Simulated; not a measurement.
# ZnO: short molecular dynamics

The task, for ZnO: follow short trajectories in a supercell.

Program: an electronic-structure code. Level of theory: DFT PBE, scalar-relativistic, plane waves, PAW. These are calculated values, not measurements.

**1. The starting structure**

It takes space group P6_3mc (No. 186, hexagonal). The conventional cell has a = 3.249 Å, b = 3.249 Å, c = 5.204 Å, α = 90.00°, β = 90.00°, γ = 120.00°. Zn (site symmetry 3m) is surrounded by 4 O at 1.97 to 1.99 Å. Around O (site symmetry 3m) lie 4 Zn at 1.97 to 1.99 Å.

Structure file:

```cif
data_structure
_symmetry_space_group_name_H-M 'P 1'
_symmetry_Int_Tables_number 1
_cell_length_a 6.1350
_cell_length_b 6.1350
_cell_length_c 6.4988
_cell_angle_alpha 105.357
_cell_angle_beta 105.357
_cell_angle_gamma 116.036
_cell_volume 190.33
loop_
_atom_site_label
_atom_site_type_symbol
_atom_site_fract_x
_atom_site_fract_y
_atom_site_fract_z
_atom_site_occupancy
Zn1 Zn 0.16667 0.16667 0.33333 1
Zn2 Zn 0.16667 0.16667 0.83333 1
Zn3 Zn 0.66667 0.66667 0.33333 1
Zn4 Zn 0.66667 0.66667 0.83333 1
Zn5 Zn 0.08333 0.58333 0.66667 1
Zn6 Zn 0.08333 0.58333 0.16667 1
Zn7 Zn 0.58333 0.08333 0.66667 1
Zn8 Zn 0.58333 0.08333 0.16667 1
O1 O 0.97562 0.35772 0.33333 1
O2 O 0.97562 0.35772 0.83333 1
O3 O 0.47562 0.85772 0.33333 1
O4 O 0.47562 0.85772 0.83333 1
O5 O 0.89228 0.77438 0.66667 1
O6 O 0.89228 0.77438 0.16667 1
O7 O 0.39228 0.27438 0.66667 1
O8 O 0.39228 0.27438 0.16667 1
```

No relaxation comes first: the listed cell is the starting point.

**2. The perfect supercell on the trajectory's mesh**

input.yaml reads:

```yaml
crystal:
  lattice:
    - [1.624699362, 2.8140618419, -5.2038]
    - [1.624699362, 2.8140618419, 5.2038]
    - [3.2493987238, -5.6281236839, 0.0]
  atoms:
    - { symbol: Zn, position: [0.1666666667, 0.1666666667, 0.3333333333] }
    - { symbol: Zn, position: [0.1666666667, 0.1666666667, 0.8333333333] }
    - { symbol: Zn, position: [0.6666666667, 0.6666666667, 0.3333333333] }
    - { symbol: Zn, position: [0.6666666667, 0.6666666667, 0.8333333333] }
    - { symbol: Zn, position: [0.0833333333, 0.5833333333, 0.6666666667] }
    - { symbol: Zn, position: [0.0833333333, 0.5833333333, 0.1666666667] }
    - { symbol: Zn, position: [0.5833333333, 0.0833333333, 0.6666666667] }
    - { symbol: Zn, position: [0.5833333333, 0.0833333333, 0.1666666667] }
    - { symbol: O, position: [0.9756166667, 0.3577166667, 0.3333333333] }
    - { symbol: O, position: [0.9756166667, 0.3577166667, 0.8333333333] }
    - { symbol: O, position: [0.4756166667, 0.8577166667, 0.3333333333] }
    - { symbol: O, position: [0.4756166667, 0.8577166667, 0.8333333333] }
    - { symbol: O, position: [0.8922833333, 0.7743833333, 0.6666666667] }
    - { symbol: O, position: [0.8922833333, 0.7743833333, 0.1666666667] }
    - { symbol: O, position: [0.3922833333, 0.2743833333, 0.6666666667] }
    - { symbol: O, position: [0.3922833333, 0.2743833333, 0.1666666667] }
  symmetry: { detect: false }
basis:
  ecutwfc: 420
kpoints:
  mp_grid: { grid: [2, 2, 2], shift: [0.5, 0.5, 0.5] }
hamiltonian:
  xc: pbe
scf:
  occupations: { method: gaussian, width: 0.1 }
output:
  forces: true
  stress: true
  eigenvalues: true
```

Command:

```console
$ dft run input.yaml --threads 4 --pin off --max-ram 5120MiB --backend cpu --events-out ev --progress --plain --runs-dir out
```

Log, shortened:

```text
Warning: RAYON_NUM_THREADS=4 ignored (pool sized by the plan → 4); use --threads N
[...]
Pseudopotentials: kind: paw
Pseudopotential: Zn, paw, valence charge 12, recommended cutoff 420 eV (normal), Zn.paw
Pseudopotential: O, paw, valence charge 6, recommended cutoff 420 eV (normal), O.paw
Functional definition: PBE
[...]
Crystal: 16 atoms, lattice volume = 190.334 Å³
Basis set: ecut = 420 eV, 3737 PW (Γ), exchange–correlation on 90×90×90 points (8 copies of the dense FFT grid, shifted against one another)
Bands: 88, of which v1, the nominal top of the filled ones, is band 72 counted from 1 (71 counted from 0)
Symmetry: 1 space group operations
k-points: 4 of 8 (time reversal used)
[...]
SCF iter   1: F=—  HF=-31094.706789 eV  |F-HF|=—  |Δ(HF+E_count)|=         —  Δρ=7.56e-4  dr2=3.78e-4  ethr=1.77e-3  ⟨swp⟩=5.2  Hψ=1204  notcnv=0  defer=19
[...]
SCF iter   7: F=-31094.712479 eV  HF=-31094.712479 eV  |F-HF|=1.45e-9  |Δ(HF+E_count)|=   9.83e-8  Δρ=2.82e-6  dr2=1.22e-8  ethr=6.94e-11  ⟨swp⟩=6.0  Hψ=1360  notcnv=0
[...]
SCF converged after 7 iterations
Free energy (F): -31094.712479 eV
[...]
E sigma→0 (E₀):  -31094.712479 eV
Fermi energy:    8.366421 eV
[...]
--- Forces (eV/Å), atoms counted from 1 ---
  atom   1  Zn     0.00420543    -0.00242886     0.03284537
  atom   2  Zn     0.00420442    -0.00242730     0.03284537
  atom   3  Zn     0.00420585    -0.00242755     0.03284453
  atom   4  Zn     0.00420481    -0.00242775     0.03284471
  atom   5  Zn    -0.00420589     0.00242750     0.03284550
  atom   6  Zn    -0.00420590     0.00242720     0.03284543
  atom   7  Zn    -0.00420431     0.00242796     0.03284556
  atom   8  Zn    -0.00420440     0.00242855     0.03284486
[...]
--- Stress (GPa, compression-positive) ---
        4.702867       0.154178      -0.000000
        0.154178       4.880897      -0.000000
       -0.000000      -0.000000       5.168818
  P = ⅓ Tr σ = 4.9175 GPa (49.175 kbar)
--- Band table (eV) ---
[...]
```

It took 1.3 s on 4 threads of Intel Xeon Platinum 8488C (Sapphire Rapids), shared host; peak memory 0.62 GiB.

**3. A trajectory at 1200 K**

94 steps of 4 fs with a Nosé–Hoover thermostat, velocities drawn for 1200 K, at 1.04 times the reference volume.

Edit input.yaml of step 2 so:

```diff
@@ -2,5 +2,5 @@
   lattice:
-    - [1.624699362, 2.8140618419, -5.2038]
-    - [1.624699362, 2.8140618419, 5.2038]
-    - [3.2493987238, -5.6281236839, 0.0]
+    - [1.646079437, 2.851093218, -5.2722789056]
+    - [1.646079437, 2.851093218, 5.2722789056]
+    - [3.2921588738, -5.7021864362, 0.0]
   atoms:
@@ -22,3 +22,2 @@
     - { symbol: O, position: [0.3922833333, 0.2743833333, 0.1666666667] }
-  symmetry: { detect: false }
 basis:
@@ -30,3 +29,5 @@
 scf:
-  occupations: { method: gaussian, width: 0.1 }
+  occupations: { method: fermi_dirac, width: 0.1034 }
+  lower_state_search: "off"
+  convergence: { dr2_threshold: 1.0e-07 }
 output:
@@ -34,2 +35,8 @@
   stress: true
-  eigenvalues: true
+md:
+  timestep: 4.0
+  n_steps: 94
+  ensemble: nvt_nose_hoover
+  temperature: 1200.0
+  initial_velocities: maxwell_boltzmann
+  seed: 30773
```

Command:

```console
$ dft run input.yaml --threads 4 --pin off --max-ram 5120MiB --backend cpu --events-out ev --progress --plain --runs-dir out
```

Log, shortened:

```text
Warning: md: disabling space-group detection — thermal motion breaks the input geometry's symmetry, so no spatial operation reduces the k-mesh or symmetrises the density; time reversal is kept, so that k and −k are solved as one point where they differ and the mesh holds both, and exact [...]
Warning: output.stress: scf.convergence.dr2_threshold = 1e-7 eV (the SCF's general default) is looser than the 1.6e-9 eV advised for a printed stress (1e-10 eV for each atom of the cell: 16). What an SCF threshold leaves in a stress goes as its square root, and in the free energy as the [...]
Warning: RAYON_NUM_THREADS=4 ignored (pool sized by the plan → 4); use --threads N
[...]
[... 4 set-up lines as earlier in the session ...]
[...]
Crystal: 16 atoms, lattice volume = 197.948 Å³
Basis set: ecut = 420 eV, 3813 PW (Γ), exchange–correlation on 90×90×90 points (8 copies of the dense FFT grid, shifted against one another)
Bands: 88, of which v1, the nominal top of the filled ones, is band 72 counted from 1 (71 counted from 0)
[... 1 set-up line as earlier in the session ...]
k-points: 4 of 8 (time reversal used)
[...]
SCF iter   1: F=—  HF=-31094.805054 eV  |F-HF|=—  |Δ(HF+E_count)|=         —  Δρ=8.17e-4  dr2=6.96e-4  ethr=1.77e-3  ⟨swp⟩=5.2  Hψ=1197  notcnv=0  defer=14
[...]
md step     0: t =     0.00 fs  T =  1200.0 K  F+E_penalty+E_count = -31094.81158645 eV  E_kin = 2.326680 eV  conserved = -31092.48490647 eV  P_inst = 0.8368 GPa  (7 SCF iters)
[...]
md step     6: t =    24.00 fs  T =   514.3 K  F+E_penalty+E_count = -31093.44440377 eV  E_kin = 0.997238 eV  conserved = -31092.46143352 eV  P_inst = 2.7255 GPa  (5 SCF iters)
[...]
md step    12: t =    48.00 fs  T =   463.6 K  F+E_penalty+E_count = -31093.26804494 eV  E_kin = 0.898818 eV  conserved = -31092.45909381 eV  P_inst = 1.5578 GPa  (5 SCF iters)
[...]
md step    18: t =    72.00 fs  T =   567.1 K  F+E_penalty+E_count = -31093.32303608 eV  E_kin = 1.099617 eV  conserved = -31092.46074597 eV  P_inst = 0.3630 GPa  (6 SCF iters)
[...]
md step    24: t =    96.00 fs  T =   524.5 K  F+E_penalty+E_count = -31093.04218114 eV  E_kin = 1.016957 eV  conserved = -31092.45758519 eV  P_inst = 0.9553 GPa  (5 SCF iters)
md step    25: t =   100.00 fs  T =   538.7 K  F+E_penalty+E_count = -31093.04335340 eV  E_kin = 1.044504 eV  conserved = -31092.46150177 eV  P_inst = 0.9247 GPa  (6 SCF iters)
```

**4. The output, continued: dynamics (nvt_nose_hoover) at 1200 K, volume x 1.04**

Output, continued, shortened:

```text
md step    26: t =   104.00 fs  T =   548.7 K  F+E_penalty+E_count = -31093.03454007 eV  E_kin = 1.063968 eV  conserved = -31092.46336225 eV  P_inst = 0.8769 GPa  (5 SCF iters)
[...]
md step    43: t =   172.00 fs  T =  1113.2 K  F+E_penalty+E_count = -31093.62390077 eV  E_kin = 2.158424 eV  conserved = -31092.45926906 eV  P_inst = 2.8231 GPa  (5 SCF iters)
[...]
md step    60: t =   240.00 fs  T =   757.4 K  F+E_penalty+E_count = -31092.46381165 eV  E_kin = 1.468517 eV  conserved = -31092.45001194 eV  P_inst = 1.7066 GPa  (9 SCF iters)
[...]
md step    77: t =   308.00 fs  T =  1286.6 K  F+E_penalty+E_count = -31092.81880034 eV  E_kin = 2.494591 eV  conserved = -31092.45422331 eV  P_inst = 4.6113 GPa  (6 SCF iters)
[...]
E sigma→0 (E₀):  -31092.459805 eV
Entropy (-TS):   -0.000033 eV (-0.002 meV/atom)
Fermi energy:    7.670638 eV
[...]
--- Forces (eV/Å), atoms counted from 1 ---
  atom   1  Zn     1.47117644    -0.34111655     0.72643672
  atom   2  Zn    -0.60336930     0.33435492     0.10446741
  atom   3  Zn     1.13080244    -0.12408685     0.51693156
  atom   4  Zn    -1.19856485     0.87989817    -1.32408584
  atom   5  Zn     1.06216239    -0.54975091    -0.33400800
  atom   6  Zn     0.69474608     0.37574912     0.09442162
  atom   7  Zn    -0.10743734     0.25595829    -0.99497463
  atom   8  Zn     1.12353263    -0.93292301    -0.38367064
[...]
--- Stress (GPa, compression-positive) ---
        2.222141      -0.812521       0.933916
       -0.812522      -2.221046      -1.066636
        0.933915      -1.066636       1.758885
  P = ⅓ Tr σ = 0.5867 GPa (5.867 kbar)
--- MD trajectory: 94 steps, t = 0.0 → 376.0 fs ---
  final state: T = 1421.6 K   F+E_penalty+E_count = -31092.45982192 eV   E_kin = 2.756277 eV
  conserved energy: peak-to-peak 6.211e-2 eV (3.882e-3 eV/atom) over 376.0 fs
```

It took 1.9 min on 4 threads of Intel Xeon Platinum 8488C (Sapphire Rapids), shared host; peak memory 0.71 GiB.

**5. Along the run**

One row in 5; energies are changes from the first frame, and the pressure holds the kinetic part:

```tsv
time (fs)	T (K)	potential (meV/atom)	conserved (meV/atom)	pressure (GPa)
0.0	1200	0.0	0.00	0.8
20.0	494	88.1	1.97	2.9
40.0	532	86.0	1.37	1.9
60.0	542	90.3	1.25	0.7
80.0	583	94.9	1.27	0.4
100.0	539	110.5	1.46	0.9
120.0	639	107.4	1.45	1.1
140.0	812	95.5	1.66	2.5
160.0	1085	72.1	1.72	2.8
180.0	1010	90.0	1.54	3.1
200.0	878	113.5	1.78	3.8
220.0	1005	107.4	1.46	2.1
240.0	757	146.7	2.18	1.7
260.0	819	150.4	2.17	1.2
280.0	785	165.4	2.49	2.3
300.0	1108	140.1	2.42	4.0
320.0	1118	154.9	2.81	5.7
340.0	1631	104.8	1.40	2.9
360.0	1255	160.6	2.33	3.3
```

Positions and forces at chosen times:

```xyz
16
Lattice="1.646 2.851 -5.272 1.646 2.851 5.272 3.292 -5.702 0.000" Properties=species:S:1:pos:R:3:forces:R:3 pbc="T T T" time_fs=252.0 T_K=911
Zn    1.729   -0.838   -0.007   -0.517   -1.174   -0.201
Zn    3.144   -3.802    0.228    0.231   -0.919    0.106
Zn    3.474    2.054    0.059    0.066   -0.973    0.783
Zn    4.993   -1.052   -0.440   -0.443    0.466    0.626
Zn    3.306   -1.749    2.398   -1.722   -1.478    0.868
Zn    1.622    0.895    2.588    0.558    0.896   -0.248
Zn    3.181   -2.288   -2.637   -0.143    2.637    0.459
Zn    1.563    1.132   -2.308    0.589   -1.068   -0.855
O     3.183    1.911   -3.333   -0.090   -0.208    1.162
O     4.764   -1.023   -3.002    0.441   -0.262   -0.512
O     3.411    1.981    2.141   -0.514   -0.526    0.025
O     4.912   -1.090    1.808    1.720   -0.070    0.006
O     5.024    0.867   -0.835   -0.037    1.030    0.874
O     3.404    3.813   -0.658    0.405    0.127   -0.473
O     3.275   -1.970   -0.318    0.168   -0.220   -1.315
O     1.792    0.987   -0.287   -0.713    1.741   -1.307
16
Lattice="1.646 2.851 -5.272 1.646 2.851 5.272 3.292 -5.702 0.000" Properties=species:S:1:pos:R:3:forces:R:3 pbc="T T T" time_fs=376.0 T_K=1422
Zn    1.722   -0.839   -0.036    1.471   -0.341    0.726
Zn    3.429   -3.967   -0.089   -0.603    0.334    0.104
Zn    3.130    1.957   -0.190    1.131   -0.124    0.517
Zn    4.959   -1.049    0.313   -1.199    0.880   -1.324
Zn    3.156   -2.063    2.782    1.062   -0.550   -0.334
Zn    1.660    1.002    2.693    0.695    0.376    0.094
Zn    3.200   -1.915   -2.523   -0.107    0.256   -0.995
Zn    1.700    1.166   -2.919    1.124   -0.933   -0.384
O     3.521    1.928   -3.249   -1.213    1.214   -0.370
O     4.950   -1.064   -3.231   -0.399   -0.191   -0.587
O     3.210    2.086    1.800    0.219   -1.348    0.444
O     4.895   -1.064    2.217   -1.230    1.315   -0.106
O     5.015    0.886   -0.614   -0.740    0.039    1.185
O     3.367    4.125   -0.373   -1.143   -2.317   -1.642
O     3.277   -1.950   -0.594    0.763   -0.296    0.511
O     1.760    0.771   -1.053    0.170    1.684    2.161
```

Pair distribution functions g(r) over the second half, up to half the cell's height:

```tsv
r (Å)	O-Zn
1.65	0.0
1.75	0.5
1.85	3.8
1.95	6.2
2.05	4.9
2.15	2.5
2.25	1.0
2.35	0.5
2.45	0.2
```

**6. What came out**

| quantity | value |
| --- | --- |
| mean temperature, second half (1200 K run) | 1048 K, spread 254 K |
| mean pressure, second half (1200 K run) | 3.0 GPa |
| mean potential energy above the perfect cell (1200 K run) | 132 meV/atom |
| mean square move, first to last frame (1200 K run) | O 0.08, Zn 0.06 Å² |
| largest change of the conserved energy (1200 K run) | 3.88 meV/atom |

What this shows: Over the second half of the 1200 K run the temperature averages 1048 K, with a standard deviation of 254 K. The conserved energy moves by 3.88 meV/atom, 2.5 % of the kinetic energy at the starting temperature. Among the stored frames no atom gets farther than 0.5 Å from its first place (drift of the whole removed), against a shortest distance of 2.00 Å, so within this short run the atoms stay near their sites. The time step is on the long side for these atoms. The trajectories are far too short for converged averages.
